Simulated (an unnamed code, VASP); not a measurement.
**One calculation of RbH, two programs**

```
Rb H
1.0
     0.00000    2.89532    2.89532
     2.89532    0.00000    2.89532
     2.89532    2.89532    0.00000
Rb H
1 1
Cartesian
  0.0000 0.0000 0.0000
  2.8953 2.8953 2.8953
```

Alike in both runs: functional LDA; k mesh 8 × 8 × 8; occupations gaussian, width 0.02 eV; no spin polarisation.

The unnamed code relaxed the structure, and its values are those at the end. VASP's run is a single point on that final structure, the one shown.

|  | VASP | unnamed code |
| --- | --- | --- |
| version | VASP 6.6.1 | unnamed code |
| potentials or method | VASP PAW LDA potentials, release 64 (Rb_sv, H) | scalar-relativistic, plane waves, PAW |
| plane-wave cutoff (eV) | 520 | 420 |
| valence electrons in the cell | 10 | 10 |

|  | VASP | unnamed code | unnamed code less VASP |
| --- | --- | --- | --- |
| gap on the k mesh at the Fermi level (eV) | 2.42 | 2.43 | +0.005 |
| least direct gap on the mesh (eV) | 2.42 | 2.43 | +0.005 |
| pressure (GPa) | 0.0 | 0.0 | 0.00 |

A k mesh can miss the band edges.

Run times:

- unnamed code: 4.5 s of wall time on 1 thread (processor not recorded), started by `dft run input.yaml --threads 1 --pin off --max-ram 2560MiB --backend cpu --events-out ev --progress --plain --runs-dir out`.

Each run was timed once on a host shared with other jobs, which can slow it. The unnamed code's time covers its whole relaxation, of 5 steps. The unnamed code was a development build.
